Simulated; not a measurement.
The system is SiO2.

```
Si O
1.0
     3.97557    2.29530    2.61654
    -3.97557    2.29530    2.61654
     0.00000   -4.59060    2.61654
Si O
3 6
Direct
  0.28433 0.50000 0.71567
  0.50000 0.71567 0.28433
  0.71567 0.28433 0.50000
  0.33352 0.66648 0.00000
  0.66648 0.00000 0.33352
  0.00000 0.33352 0.66648
  0.69051 0.50000 0.30949
  0.50000 0.30949 0.69051
  0.30949 0.69051 0.50000
```

The cell comes from a database or a generator and needn't be the stable form of this composition.

Base run:

* Program: an electronic-structure code
* Functional: PBE0
* Potentials or basis: built-in PAW
* Cutoff: 420 eV
* Density cutoff: 1680 eV
* k mesh: 4 × 4 × 4
* Occupations: fixed
* Spin: no spin polarisation

Its results: band gap on the k mesh 8.24 eV, direct; largest force 0.125 eV/Å.

Question: The run is repeated on the same cell with these changes: functional from PBE0 to HSE06; level from pbe0 to hse06. What comes out?

Answer: Band gap on the k mesh 7.48 eV, direct; largest force 0.130 eV/Å.

Caveats: the PAW data sets come from PBE, with cores solved anew for the run's functional, which leaves a small shift of forces and pressure.

Not every run made on this cell is shown here.

Wall-clock times with 9 atoms in the input: PBE0 band structure, 34 s; HSE06 band structure, 47 s. They ran on one NVIDIA H100 GPU, with 2 threads of AMD EPYC 7R13 (Zen 3). This isn't a like-for-like benchmark. The hosts were shared, so the times are rough. The program was a development build.
